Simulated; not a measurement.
ScCuS₂: a fit and a missing row

ScCuS₂, P3m1, a = 3.734 Å, c = 5.998 Å. The structure is a COD entry; whether it is the stable form wasn't checked. The program: r2SCAN, PAW, 500 eV, Γ-centred 9×9×6 mesh on 4 atoms, Gaussian smearing 0.02 eV; no spin polarisation. Shape and atoms are relaxed at each volume; pressure is positive in compression.

```
V (Å³/atom) P (GPa)
     17.017     6.48
     17.560     2.97
     18.103     0.00
     18.646    -2.52
     19.190        ?
```

Task: Take V0 = 18.103 Å³/atom, fit the third-order Birch–Murnaghan form to the other rows, and predict the missing pressure.

Result: With the Eulerian strain f = ½[(V0/V)^(2/3) − 1] and y = P/[3f(1 + 2f)^(5/2)], the form is the line y = B0 + 1.5 B0 (B0′ − 4) f. Rows (f, y): 0.02105, 92.6; 0.01026, 91.7; -0.00975, 90.5. Means f = 0.007187, y = 91.600; Σ(Δf)² = 0.0004885, ΣΔfΔy = 0.03280; the slope is their ratio. y = 91.12 + 67.15 f GPa, so B0 = 91.1 GPa and B0′ = 4 + 2 × (67.15)/(3 × 91.12) = 4.49. At V = 19.190, f = -0.01906, y = 89.84 and P = -4.66 GPa. The run gave -4.65 GPa, so the fit is 0.01 GPa too low, a small miss on the scale of the series. The form still works here, 33 % of the fitted range beyond its end.

Cost: 5 runs of about 11 core-minutes in all, on Arm Neoverse V2 (shared hosts).